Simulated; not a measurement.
## FeClO: settings compared

The input file (plane waves):

```yaml
crystal:
  lattice:
    - [3.79521233, 0.0, 0.0]
    - [0.0, 7.74223315, 0.0]
    - [0.0, 0.0, 3.33978685]
  atoms:
    - { symbol: Fe, position: [0.0, 0.097, 0.5], spin: 3.7 }
    - { symbol: Fe, position: [0.5, 0.903, 0.0], spin: -3.7 }
    - { symbol: Cl, position: [0.0, 0.305, 0.0] }
    - { symbol: Cl, position: [0.5, 0.695, 0.5] }
    - { symbol: O, position: [0.0, 0.917, 0.0] }
    - { symbol: O, position: [0.5, 0.083, 0.5] }
kpoints:
  mp_grid: { grid: [5, 3, 5], shift: [0, 0, 0] }
magnetization:
  spin_polarized: true
scf:
  occupations: { method: fermi_dirac }
hamiltonian:
  pseudopotentials: { kind: paw }
  xc: pbe
  hubbard:
    projectors: all-electron-ortho-atomic
    sites: [{ species: Fe, l: d, u_eff: 2.36 }]
basis:
  ecutwfc: 420
output:
  forces: true
  stress: true
  eigenvalues: true
```

Launch command:

```bash
dft run input.yaml --threads 1 --pin off --max-ram 2560MiB --backend cpu --events-out ev --progress --plain --runs-dir out
```

Origin of the cell: a database entry, scaled a little.

The smearing width isn't typed, so it takes its default of 0.1 eV.

Output of this run (shortened):

```
Fe: projections on atomic orbitals take those of the free atom [Ne] 3s2 3p6 3d6 4s2, of charge +0.00 (hamiltonian.pseudopotentials.projection_atoms); the dataset's partial waves leave at most […]
Cl: projections on atomic orbitals take those of the free atom [Ne] 3s2 3p5, of charge +0.00 (hamiltonian.pseudopotentials.projection_atoms); the dataset's partial waves leave at most 2.1e-7 […]
O: projections on atomic orbitals take those of the free atom [He] 2s2 2p4, of charge +0.00 (hamiltonian.pseudopotentials.projection_atoms); the dataset's partial waves leave at most 1.9e-8 o […]
Pseudopotentials: kind: paw
Pseudopotential: Fe, paw, valence charge 16, recommended cutoff 420 eV (normal), Fe.paw
Pseudopotential: Cl, paw, valence charge 7, recommended cutoff 420 eV (normal), Cl.paw
Pseudopotential: O, paw, valence charge 6, recommended cutoff 420 eV (normal), O.paw
Functional definition: PBE
  exchange = pbe_x(kappa = kappa, mu = beta*pi^2/3)
  correlation = pbe_c(beta = beta)
Crystal: 6 atoms, lattice volume = 98.134 Å³
Basis set: ecut = 420 eV, 1935 PW (Γ), exchange–correlation on 54×108×48 points (8 copies of the dense FFT grid, shifted against one another)
[… 13 lines left out …]
Starting moments: Σ|m| = 7.4 μB on 2 of 6 sites
Starting magnetic order: antiferromagnet; an inversion exchanges its spin sublattices: spin-degenerate at every k-point
Functional: x = pbe(κ = 0.804, μ = 0.219515), c = pbe(β = 0.066725)
SCF iter   1: F=—  HF=-12255.337600 eV  Δρ=1.36e-1  dr2=7.54e1  dr2_m=4.73e0  M=-0.004 μB ∫|m|=4.794 μB  defer=28
SCF iter   2: F=—  HF=-12253.807997 eV  Δρ=8.49e-2  dr2=1.12e1  dr2_m=3.00e0  M=0.000 μB ∫|m|=8.715 μB  defer=63
SCF iter   3: F=—  HF=-12251.934522 eV  Δρ=3.50e-2  dr2=3.63e0  dr2_m=5.43e-2  M=0.000 μB ∫|m|=8.905 μB  defer=60
SCF iter   4: F=—  HF=-12252.302740 eV  Δρ=3.54e-2  dr2=1.92e0  dr2_m=6.71e-1  M=-0.006 μB ∫|m|=7.888 μB  defer=60
SCF iter   5: F=—  HF=-12252.586371 eV  Δρ=2.29e-2  dr2=1.44e0  dr2_m=8.28e-2  M=0.003 μB ∫|m|=8.921 μB  defer=58
[… 11 lines left out …]
SCF iter  17: F=—  HF=-12252.876289 eV  Δρ=6.40e-5  dr2=1.13e-5  dr2_m=4.98e-7  M=-0.000 μB ∫|m|=8.943 μB  defer=56
SCF iter  18: F=—  HF=-12252.876288 eV  Δρ=2.09e-5  dr2=1.30e-6  dr2_m=8.36e-8  M=0.000 μB ∫|m|=8.944 μB  defer=56
SCF iter  19: F=—  HF=-12252.876288 eV  Δρ=3.03e-5  dr2=1.27e-6  dr2_m=1.50e-7  M=-0.000 μB ∫|m|=8.944 μB  defer=56
SCF iter  20: F=—  HF=-12252.876288 eV  Δρ=1.11e-5  dr2=1.51e-7  dr2_m=2.53e-8  M=-0.000 μB ∫|m|=8.944 μB  defer=56
SCF iter  21: F=-12252.876288 eV  HF=-12252.876288 eV  Δρ=3.75e-6  dr2=2.35e-8  dr2_m=2.62e-9  M=-0.000 μB ∫|m|=8.944 μB
SCF 1 converged in 21 iterations: F = -12252.876288 eV  dr2 = 2.35e-8
SCF converged after 21 iterations
Magnetization: -0.0000 μB (29.0000 up, 29.0000 down)
Absolute magnetization: 8.9459 μB (∫|ρ↑−ρ↓|, with the PAW one-centre terms)
Spin contamination: 4.7562 ħ² per cell (⟨S²⟩ above its minimum at these occupations)
Per-site moments (μB) at R_I (Å): [(3.660655, 0.784038), (-3.660680, 0.784038), (0.220829, 0.956954), (-0.220824, 0.956954), (-0.069553, 0.784038), (0.069567, 0.784038)]
Free energy (F): -12252.876288 eV
Harris-Foulkes:  -12252.876288 eV  (|F-HF|=1.90e-8)
Internal energy: -12252.833196 eV  (E = F + TS)
E sigma→0 (E₀):  -12252.854742 eV
Entropy (-TS):   -0.043092 eV (-7.182 meV/atom)
Fermi energy:    6.382842 eV
--- Per-component energies (eV) ---
  E_band       = -927.615021
  E_kinetic    = 1347.238700
  E_local      = -11338.143390  (includes V_loc(G=0)·N_el)
  E_nonlocal   = 605.376858
  E_hartree    = 4928.091516
  E_xc         = -591.438558
  E_vxc        = -727.699175  (∫ρ·V_xc dr)
  E_hubbard    = 1.887476  (on-site DFT+U / exact-exchange correction)
  E_vhub       = -10.294720  (the Hubbard potential's part of the band-sum identity)
  E_paw        = -4368.248478  (= ΣΔE_a)
  E_vpaw       = -660.280846  (= ΣTr[D̂ρ^β])
  E_aug_tail   = 0.007251  (compensation charges beyond the density's cutoff)
  E_ewald      = -2837.604570
  E_smearing   = -0.043092  (= −TS)
[… 5 lines left out …]
  atom   3  Cl     0.000000     1.194422     0.000000
  atom   4  Cl     0.000000    -1.194425     0.000000
  atom   5  O      0.000000     1.261386     0.000000
  atom   6  O      0.000000    -1.261412     0.000000
  max |Σ_I F_I| component: 6.71e-5 eV/Å
--- Stress (GPa, compression-positive) ---
       13.363144       0.000000       0.000000
        0.000000       8.694440       0.000000
        0.000000       0.000000       6.859226
  P = ⅓ Tr σ = 9.6389 GPa (96.389 kbar)
Occupation matrices written to <dir>
```

The same input was run again with these changes:

1. `scf.occupations.width` default → 0.001
2. `kpoints.mp_grid.grid` [5, 3, 5] → [2, 2, 2]
3. `basis.xc_grid` default → 2
4. `scf.lower_state_search` default → standard

```csv
run,end,SCF iterations,P (GPa),max force component (eV/Å),moment (μB),ΔE(σ→0) (meV/atom)
base,converged,21,9.64,1.261,0.00,0
1,converged,20,9.98,1.294,0.00,-1.65
2,converged,34,5.41,0.998,0.00,59.56
3,converged,21,9.64,1.261,0.00,0.00
4,converged,21,9.64,1.261,0.00,0.00
```

Energies are compared only where functional, datasets, charge and starting cell are the same.

Not properties of the system: run 2 (too coarse or loose: `kpoints.mp_grid.grid` = [2, 2, 2]).

Caveats of the base run: one start, so the magnetic state may not be the lowest; the k mesh is coarse if the cell is a metal.

Time of the base run: 15 s on 1 thread of Intel(R) Xeon(R) 6975P-C (Granite Rapids), on a shared host, peak memory 0.54 GiB, from the program's own first density.
